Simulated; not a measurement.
**YSb: the effect of target pressure**

YSb:

```
Sb Y
1.0
     0.00000    3.09500    3.09500
     3.09500    0.00000    3.09500
     3.09500    3.09500    0.00000
Sb Y
1 1
Cartesian
  0.0000 0.0000 0.0000
  3.0950 3.0950 3.0950
```

Alike in all runs:

| Quantity | Value |
| --- | --- |
| Program | unnamed code |
| Task | relaxation of cell and atoms |
| Functional | PBEsol |
| Potentials or basis | all-electron LAPW, scalar-relativistic |
| Basis error allowed | 0.001 eV/atom |
| k mesh | 8 × 8 × 8 |
| Occupations | fermi-dirac, width 0.05 eV |
| Spin | no spin polarisation |

Each run relaxes the cell or the atoms first.

**Question.** One run gave: relaxed volume 26.79 Å³/atom. Which target pressure did it use?
A. 0 GPa
B. 30 GPa
C. 20 GPa
D. 10 GPa
E. 5 GPa

**Answer.** E.

| target pressure | relaxed volume (Å³/atom) |
| --- | --- |
| 0 GPa | 28.63 |
| 5 GPa | 26.79 |
| 10 GPa | 25.38 |
| 20 GPa | 23.34 |
| 30 GPa | 21.88 |

Caveats: the volume moved by over 15 % (some runs).

Cost: 5 timed runs behind this (PBEsol cell relaxation; inputs of 2 atoms) needed 27 to 32 s of wall time each (median 29 s), on one thread of Arm Neoverse V2. The hosts were shared with other jobs. The program was a development build.
